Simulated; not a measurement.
# Co (P6_3/mmc): band structure with PBEsol+U

Aim: the band structure of Co with PBEsol+U.

Program: an electronic-structure code. These are calculated values, not measurements. Logs are shortened: lines on timing, memory, paths and dates and some standing lists are left out, and cuts for length are marked.

### Step 1. The structure

It takes space group P6_3/mmc (No. 194, hexagonal). The conventional cell has a = 2.472 Å, b = 2.472 Å, c = 4.021 Å, α = 90.00°, β = 90.00°, γ = 120.00°. Co (site symmetry -6m2) is surrounded by 12 Co at 2.47 Å.

### Step 2. Band structure, PBEsol+U, collinear spin, antiferromagnetic start, total moment locked

input.yaml

```yaml
crystal:
  lattice:
    - [2.4719999032, 0.0, 0.0]
    - [-1.2359999516, 2.1408147143, 0.0]
    - [0.0, 0.0, 4.02114408]
  atoms:
    - { symbol: Co, position: [0.6666666667, 0.3333333333, 0.75], spin: 2.0 }
    - { symbol: Co, position: [0.3333333333, 0.6666666667, 0.25], spin: -2.0 }
kpoints:
  mp_grid: { grid: [12, 12, 7] }
  band_path:
    path:
      - [0.0, 0.0, 0.0]
      - [0.5, 0.0, 0.0]
      - [0.3333333333, 0.3333333333, 0.0]
      - [0.0, 0.0, 0.0]
      - [0.0, 0.0, 0.5]
      - [0.5, 0.0, 0.5]
      - [0.3333333333, 0.3333333333, 0.5]
      - [0.0, 0.0, 0.5]
    npoints: 10
scf:
  occupations: { method: fermi_dirac, width: 0.025 }
hamiltonian:
  xc: pbesol
  pseudopotentials:
    kind: all_electron
    lapw: { basis_error: 0.002 }
    relativity: none
  hubbard:
    occupation_matrices:
      s0_up:
        matrix:
          - [0.98, 0.0, 0.0, 0.0, 0.0]
          - [0.0, 0.98, 0.0, 0.0, 0.0]
          - [0.0, 0.0, 0.98, 0.0, 0.0]
          - [0.0, 0.0, 0.0, 0.98, 0.0]
          - [0.0, 0.0, 0.0, 0.0, 0.98]
      s0_down:
        matrix:
          - [0.030774, -0.055652, 0.077886, -0.017014, -0.02782]
          - [-0.055652, 0.307472, -0.402319, 0.087884, 0.143706]
          - [0.077886, -0.402319, 0.583048, -0.122995, -0.201118]
          - [-0.017014, 0.087884, -0.122995, 0.046868, 0.043933]
          - [-0.02782, 0.143706, -0.201118, 0.043933, 0.091838]
      s1_down:
        matrix:
          - [0.98, 0.0, 0.0, 0.0, 0.0]
          - [0.0, 0.98, 0.0, 0.0, 0.0]
          - [0.0, 0.0, 0.98, 0.0, 0.0]
          - [0.0, 0.0, 0.0, 0.98, 0.0]
          - [0.0, 0.0, 0.0, 0.0, 0.98]
      s1_up:
        matrix:
          - [0.362637, 0.338769, 0.046059, -0.249465, -0.180034]
          - [0.338769, 0.766712, 0.072629, 0.050941, 0.19139]
          - [0.046059, 0.072629, 0.626653, 0.325798, -0.317518]
          - [-0.249465, 0.050941, 0.325798, 0.609516, 0.217793]
          - [-0.180034, 0.19139, -0.317518, 0.217793, 0.614482]
    sites:
      - { site: 0, l: d, u_eff: 5, starting_ns: [{ spin: up, occupation_matrix: s0_up }, { spin: down, occupation_matrix: s0_down }] }
      - { site: 1, l: d, u_eff: 5, starting_ns: [{ spin: down, occupation_matrix: s1_down }, { spin: up, occupation_matrix: s1_up }] }
    double_counting: fll
    projectors: ortho-atomic
magnetization:
  spin_polarized: true
  initial_magnetization: 0.0
  spin_locking: { lock_magnetization: hard }
output:
  forces: true
  stress: true
  eigenvalues: true
  hubbard: {}
basis:
  ecutwfc: 120
```

Potentials or basis: all-electron LAPW, non-relativistic.

Started as:

```
dft run input.yaml --threads 2 --pin off --max-ram 6144MiB --backend cpu --events-out ev --progress --plain --runs-dir out
```

The program printed:

```text
Warning: crystal.symmetry: narrowed to the stabiliser of the occupation matrices — unitary ops 12 → 1, anti-unitary 12 → 0; lowered by the specified shells (site 0, l: d), (site 1, l: d); largest admitted image defect 4.4e-16, smallest excluded 4.3e-1 — at a splitting's scale: the group the occupation matrices' own texture admits
Warning: RAYON_NUM_THREADS=2 ignored (pool sized by the plan → 2); use --threads N
Co: projections on atomic orbitals take those of the free atom 1s2 2s2 2p6 3s2 3p6 3d7 4s2, of charge +0.00 (hamiltonian.pseudopotentials.projection_atoms)
LAPW: plane waves up to 5.612 Å⁻¹, error target 2.0e-3 eV per atom; the cutoff is typed (target and bands ask for 291.7 eV, largest radius times wave number 6.9, largest estimated error of a free atom 3.4e-1 eV); Co in spheres of 1.233 Å, 17 of its electrons in bands, Dirac shells [] (how accurate: hamiltonian.pseudopotentials.lapw.basis_error, Limitations)
Engine: dft, x86_64-unknown-linux-gnu
Pseudopotentials: kind: all_electron
Pseudopotential: Co, LAPW, valence charge 17, lapw/all_electron/none/Co, Schrödinger's equation, point nucleus
Functional definition: PBEsol
  exchange = pbesol_x
  correlation = pbesol_c
Crystal: 2 atoms, lattice volume = 21.280 Å³
Basis set: ecut = 120.00000000000003 eV, 67 PW (Γ), exchange–correlation at level 2
Bands: 21, of which v1, the nominal top of the filled ones, is band 17 counted from 1 (16 counted from 0)
Symmetry: 1 space group operations
k-points: 506 of 1008 (time reversal used)
Non-local potential: Co, projectors of the file, none
Initial density: superposition of atomic densities (chi_scale 0.1, normalization cell)
Starting moments: Σ|m| = 4 μB on 2 of 2 sites
Initial wavefunctions: plane waves of lowest kinetic energy (no species holds an atomic orbital)
Functional: x = pbesol(κ = 0.804, μ = 0.12345679012345678), c = pbesol(β = 0.046)
iter 1 solved again at ethr=8.83e-4 eV; its pass at ethr=1.00e-1 eV (dr2=3.00e-1 eV) is discarded
SCF iter   1: F=—  HF=-75175.828928 eV  |F-HF|=—  |Δ(HF+E_count)|=         —  Δρ=2.40e-2 (↑1.77e-2 ↓2.40e-2)  dr2=3.00e-1  dr2_m=4.08e-2  M=0.000 μB ∫|m|=4.268 μB  β_m=1.00  ethr=8.83e-4  ⟨swp⟩=2.0  Hψ=153824  notcnv=0
preconditioner: auto → none  [metal: Δε(μ)=0.003 eV  Ē_g=8.288 eV  σ=0.025 eV  W_gap=0.03  n_scr=8 (ndim 8)  ℏωp=34.2 eV  f_vac=0.000  D(μ)=2.18/eV (n_scr^D=34)  sad-step TF]
SCF iter   2: F=—  HF=-75176.222766 eV  |F-HF|=—  |Δ(HF+E_count)|=   3.94e-1  Δρ=8.67e-3 (↑8.67e-3 ↓8.58e-3)  dr2=4.83e-2  dr2_m=1.13e-3  M=0.000 μB ∫|m|=4.241 μB  β_m=0.30  ethr=8.83e-4  ⟨swp⟩=2.6  Hψ=66378  notcnv=0
SCF iter   3: F=—  HF=-75177.132922 eV  |F-HF|=—  |Δ(HF+E_count)|=   9.10e-1  Δρ=6.56e-3 (↑6.56e-3 ↓5.85e-3)  dr2=1.37e-2  dr2_m=1.64e-3  M=0.000 μB ∫|m|=4.181 μB  β_m=0.30  ethr=1.42e-4  ⟨swp⟩=2.4  Hψ=66153  notcnv=0
SCF iter   4: F=—  HF=-75177.648597 eV  |F-HF|=—  |Δ(HF+E_count)|=   5.16e-1  Δρ=4.79e-3 (↑4.79e-3 ↓3.49e-3)  dr2=3.83e-3  dr2_m=2.75e-3  M=0.000 μB ∫|m|=4.103 μB  β_m=0.30  ethr=4.03e-5  ⟨swp⟩=2.5  Hψ=66495  notcnv=0
[... 94 lines left out ...]
  E_electrostatic = -147160.322892  (all electrons and nuclei)
  E_smearing   = -0.001477  (= −TS)
  E_closure    = 0.000000  (closes the sum)
  E_atoms      = -75167.327608  (free atoms, spherical and without spin; not in F)
  Σ components = -75179.272072   (vs F -75179.272072, Δ=0.00e0)
  Basis errors (estimates in eV, not in F): energy 1.7e-1 per atom: plane waves 1.7e-1 (1.3e-1 summed), levels above the bands 9.0e-141, relativity 0.0e0, radial functions 9.1e-5, core shells 1.3e-9; eigenvalues (radial functions only) 1.0e-6; not estimated: angular momenta, meshes, grids; target (lapw.basis_error) 2.0e-3, missed at the typed basis.ecutwfc; muffin-tin radii Co 1.233 Å
--- Specified on-site occupations, and those of the state reported ---
  electrons in the specified blocks: 13.8400 specified, 15.5997 found
  site 0 (l=d) ↓: largest change of an orbital's occupation 0.9117; electrons 1.0600 specified, 2.9714 found; spectral distance 1.2891
  site 1 (l=d) ↑: largest change of an orbital's occupation 0.7200; electrons 2.9800 specified, 2.9714 found; spectral distance 0.1269
  site 1 (l=d) ↓: largest change of an orbital's occupation 0.0274; electrons 4.9000 specified, 4.8285 found; spectral distance 0.0407
  site 0 (l=d) ↑: largest change of an orbital's occupation 0.0274; electrons 4.9000 specified, 4.8285 found; spectral distance 0.0407
--- Forces (eV/Å), atoms counted from 1 ---
  atom   1  Co    -0.56700770     0.32740736     0.00001777
  atom   2  Co     0.56700763    -0.32740731    -0.00001769
  max |Σ_I F_I| component: 7.80e-8 eV/Å
--- Stress (GPa, compression-positive) ---
       45.009012       4.768419       0.777391
        4.768419      50.511096       1.346964
        0.777391       1.346964      50.283163
  P = ⅓ Tr σ = 48.6011 GPa (486.011 kbar)
--- Band table (eV; the first three rows and the last of 1012) ---
  k-point 0 ↑: bands = ["-72.7115", "-70.6300", "-38.1441", "-38.0107", "-37.9366", "-36.1001", "-35.8972", "-35.8952", "10.5426", "13.0999", "14.7357", "15.5214", "15.7326", "16.2071", "16.5947", "16.8663", "18.3131", "19.2166", "21.3109", "23.1023", "26.8395"]
  k-point 1 ↑: bands = ["-72.7109", "-70.6294", "-38.1395", "-38.0102", "-37.9362", "-36.1030", "-35.8969", "-35.8949", "10.7459", "13.1333", "14.7181", "15.5118", "15.6839", "16.1353", "16.6423", "16.9288", "18.2862", "18.3730", "21.4855", "23.1320", "27.8796"]
  k-point 2 ↑: bands = ["-72.7099", "-70.6283", "-38.1323", "-38.0099", "-37.9361", "-36.1128", "-35.8971", "-35.8951", "11.3230", "13.1683", "14.6659", "15.4886", "15.5367", "15.8963", "16.6659", "17.0343", "17.1206", "18.2342", "21.6236", "23.1456", "30.2701"]
  k-point 505 ↓: bands = ["-72.6675", "-70.5764", "-38.2295", "-38.1000", "-38.0686", "-36.1977", "-36.0729", "-35.9689", "12.6224", "13.7227", "14.3245", "15.3492", "15.8624", "16.9988", "17.6062", "19.0293", "20.2462", "20.6727", "22.2947", "22.8896", "27.2613"]
Occupation matrices written to <dir>
--- Occupation matrices: 2 shells (run DFT+U table (ortho-atomic); ε = 6.90e-3) ---
  Co0 d_3D: site group D3h (-6m2)
  Co0 d_3D up     Tr n = 4.8285  λ = 0.953 0.954 0.965 0.977 0.980  [2× z2 0.47 E''(0.50) | x2-y2 0.75 E'(0.99) | 2× yz 0.37 E''(0.50)]
  Co0 d_3D dn     Tr n = 2.9714  λ = 0.080 0.094 0.927 0.930 0.940  [yz 0.69 E''(0.92) | xy 0.58 E'(0.78) | 2× x2-y2 0.40 E'(0.61) | xz 0.75 E''(1.00)]
  specified occupation → Co0 d_3D up: matrix, ‖Δ‖_F = 0.0407, Tr Δ = +0.0715, displaced = 0.0358, d_λ = 0.0407; orbital distance = 0.0000
  specified occupation → Co0 d_3D dn: matrix, ‖Δ‖_F = 1.3616, Tr Δ = -1.9114, displaced = 1.2576, d_λ = 1.2891; orbital distance = 0.7582
  Co1 d_3D: site group D3h (-6m2)
  Co1 d_3D up     Tr n = 2.9714  λ = 0.080 0.094 0.927 0.930 0.940  [yz 0.69 E''(0.92) | xy 0.58 E'(0.78) | 2× x2-y2 0.40 E'(0.61) | xz 0.75 E''(1.00)]
  Co1 d_3D dn     Tr n = 4.8285  λ = 0.953 0.954 0.965 0.977 0.980  [2× z2 0.47 E''(0.50) | x2-y2 0.75 E'(0.99) | 2× yz 0.37 E''(0.50)]
  specified occupation → Co1 d_3D dn: matrix, ‖Δ‖_F = 0.0407, Tr Δ = +0.0715, displaced = 0.0358, d_λ = 0.0407; orbital distance = 0.0000
  specified occupation → Co1 d_3D up: matrix, ‖Δ‖_F = 1.2166, Tr Δ = +0.0086, displaced = 1.2179, d_λ = 0.1269; orbital distance = 1.3424
  Tr n, λ and their labels are of the run-group-symmetrised matrices; stabiliser: 4 of 48 elements of G0×{1,Θ} (closed), max defect 6.5e-4 at τ = 1.5e-3
```

occupations.tsv:

```text
# site	symbol	l	channel	k	occupation	cluster	real_ylm_label	real_ylm_weight	cubic_label	cubic_weight	pseudocubic_irrep	site_irrep	w_site_irrep	cell_site_irrep	w_cell_site_irrep
# projection_atom_Co: 1s2 2s2 2p6 3s2 3p6 3d7 4s2
# site_irrep/w_site_irrep = the cluster's dominant irrep under the shell's site group (Mulliken, in the setting of the per-shell frame z, x; double-valued rows on a spinor block under rep=spin_orbital) and its weight, the cluster's purity; - without a site group
[... 29 lines left out ...]
1	Co	2_3D	dn	2	0.965047	1	x2-y2	0.7455	x2-y2	0.7455	-	E'	0.9941	-	-
1	Co	2_3D	dn	3	0.977242	2	yz	0.3715	yz	0.3715	-	E''	0.4953	-	-
1	Co	2_3D	dn	4	0.979536	2	yz	0.3715	yz	0.3715	-	E''	0.4953	-	-
# Tr n = 4.828486
```

Run time: 23 min. Hardware: 2 threads of AMD EPYC 7R43 (Zen 3), shared host; peak memory 2.2 GiB.

The run converged, but some of its settings lie outside the range that counts as converged (typed here: basis.ecutwfc = 120), so its numbers aren't taken as properties of the crystal.

Results:

- Free energy: -75179.2721 eV
- Largest force: 0.655 eV/Å
- Absolute moment: 3.73 μB per cell
- Site moments: Co +1.83, -1.83 μB

Caveat: the magnetic state may not be the lowest; the pressure on the cell as given is tens of GPa; the typed start of the occupations wasn't kept; the total moment is fixed, so each spin has its own Fermi level; the U is typed as a test and isn't derived for this compound.
